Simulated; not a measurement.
BaOsO3 from BaO and OsO2, a reaction energy

With the DFT code, driven from Python.

Input file `baoso3_baoso3_pm_3m.xyz`:
```text
5
Lattice="4.06423 0.0 0.0 0.0 4.06423 0.0 0.0 0.0 4.06423" Properties=species:S:1:pos:R:3:initial_magmoms:R:1 pbc="T T T"
Ba    0.00000000    0.00000000    0.00000000  0.00
Os    2.03211500    2.03211500    2.03211500  0.50
O     0.00000000    2.03211500    2.03211500  0.00
O     2.03211500    0.00000000    2.03211500  0.00
O     2.03211500    2.03211500    0.00000000  0.00
```

Contents of `baoso3_bao_fm_3m.cif`:
```cif
data_BaO
_cell_length_a 3.889087
_cell_length_b 3.889087
_cell_length_c 3.889087
_cell_angle_alpha 60.00000
_cell_angle_beta 60.00000
_cell_angle_gamma 60.00000
_symmetry_space_group_name_H-M 'P 1'
_symmetry_Int_Tables_number 1
loop_
_symmetry_equiv_pos_as_xyz
'x, y, z'
loop_
_atom_site_label
_atom_site_type_symbol
_atom_site_fract_x
_atom_site_fract_y
_atom_site_fract_z
Ba1 Ba    0.000000    0.000000    0.000000
O2 O    0.500000    0.500000    0.500000
```

The script reads `baoso3_oso2_p4_2_mnm.extxyz`:
```text
6
Lattice="4.5003 0.0 0.0 0.0 4.5003 0.0 0.0 0.0 3.1839" Properties=species:S:1:pos:R:3:initial_magmoms:R:1 pbc="T T T"
Os    0.00000000    0.00000000    0.00000000  0.50
Os    2.25015000    2.25015000    1.59195000  0.50
O     1.38654243    1.38654243    0.00000000  0.00
O     0.86360757    3.63669243    1.59195000  0.00
O     3.11375757    3.11375757    0.00000000  0.00
O     3.63669243    0.86360757    1.59195000  0.00
```

Interactive session:
```pycon
>>> from collections import Counter
>>> import warnings
>>> import dft
>>> from ase.io import read
>>> import numpy as np
>>> POLARISED = {'BaOsO3 Pm-3m', 'OsO2 P4_2/mnm'}
>>> def compute(name, crystal):
...     calc = (
...         crystal.calculation()
...         .functional('PBEsol')
...         .basis(460)
...         .kpoints(spacing=0.27)
...         .occupations('fermi_dirac', width=0.05)
...         .stress()
...     )
...     if name in POLARISED:
...         calc = calc.spin('collinear')
...     return calc.run(threads=1)
...
>>> def counts(outcome):
...     return Counter(site.symbol for site in outcome.lattice.sites)
...
>>> def volume_per_atom(outcome):
...     return abs(np.linalg.det(outcome.lattice.cell_ang)) / len(outcome.lattice.sites)
...
>>> warnings.simplefilter('ignore', dft.DeckWarning)
>>> phases = {}
>>> baoso3_pm_3m = dft.Crystal.from_extxyz('baoso3_baoso3_pm_3m.xyz')
>>> phases['BaOsO3 Pm-3m'] = baoso3_pm_3m
>>> atoms = read('baoso3_bao_fm_3m.cif')
>>> bao_fm_3m = dft.Crystal.from_ase(atoms)
>>> phases['BaO Fm-3m'] = bao_fm_3m
>>> oso2_p4_2_mnm = dft.Crystal.from_extxyz('baoso3_oso2_p4_2_mnm.extxyz')
>>> phases['OsO2 P4_2/mnm'] = oso2_p4_2_mnm
>>> done = {name: compute(name, crystal) for name, crystal in phases.items()}
RunWarning: the starting moments were not kept: the SCF closed with an absolute magnetisation of 2.4e-7 μB, where they sum to 1 μB in size (2 sites). That is at most 0.1 of that sum. Measured as dr2_m measures the in/out step, that magnetisation stands 1.1e-14 eV from none, at or under the dr2_threshold of 1.0e-7 eV: it is no larger than a step whose dr2_m would equal this threshold. The system [...]
>>> # balance the reaction cell by cell
>>> elements = sorted(counts(done['BaOsO3 Pm-3m']))
>>> matrix = np.array([[counts(done[name])[e] for name in ('BaO Fm-3m', 'OsO2 P4_2/mnm')] for e in elements], float)
>>> x = np.linalg.lstsq(matrix, [counts(done['BaOsO3 Pm-3m'])[e] for e in elements], rcond=None)[0]
>>> energy = done['BaOsO3 Pm-3m'].report['energy_sigma0_ev'] - sum(k * done[name].report['energy_sigma0_ev'] for k, name in zip(x, ('BaO Fm-3m', 'OsO2 P4_2/mnm')))
>>> n = len(done['BaOsO3 Pm-3m'].lattice.sites)
>>> before = sum(k * len(done[name].lattice.sites) * volume_per_atom(done[name]) for k, name in zip(x, ('BaO Fm-3m', 'OsO2 P4_2/mnm'))) / n
>>> print(f'{x[0]:.3f} cells of BaO Fm-3m + {x[1]:.3f} cells of OsO2 P4_2/mnm -> 1 cell of BaOsO3 Pm-3m')
1.000 cells of BaO Fm-3m + 0.500 cells of OsO2 P4_2/mnm -> 1 cell of BaOsO3 Pm-3m
>>> print(f'reaction energy {1000 * energy / n:+.1f} meV/atom ({96.4853 * energy / n:+.2f} kJ per mole of atoms)')
reaction energy -126.3 meV/atom (-12.18 kJ per mole of atoms)
>>> print(f'volume per atom {before:.3f} -> {volume_per_atom(done["BaOsO3 Pm-3m"]):.3f} A^3')
volume per atom 14.767 -> 13.427 A^3
```

The reaction energy is -126.3 meV an atom, so the product lies below the reactants. The volume per atom goes from 14.767 to 13.427 Å³ (-9.1 %).

The SCF didn't keep the moments it started from (some shrank, vanished or turned); what is printed is the state reached. For the metals among these phases the mesh is modest: differences between phases can be off by up to 40 meV an atom. Spin-orbit coupling, which matters for elements this heavy, is left out. The cells come from databases of deposited and of computed structures, and not all need be stable phases. Warnings are shown shortened and without file and line. The reactants and the product are the structures named, not necessarily the lowest of each compound, so sign and change of volume hang on that choice. Magnetic phases start from parallel moments and may not end in their lowest magnetic state. A semilocal functional's error on such energies is often 0.05 to 0.1 eV an atom, and 0.1 to 0.3 eV against gases such as O2 or F2. The script silences the warnings on its input, which a real study should read. The whole script took 18 s on 1 thread of Intel(R) Xeon(R) Platinum 8488C (Sapphire Rapids) (shared host), peak memory 0.64 GiB.
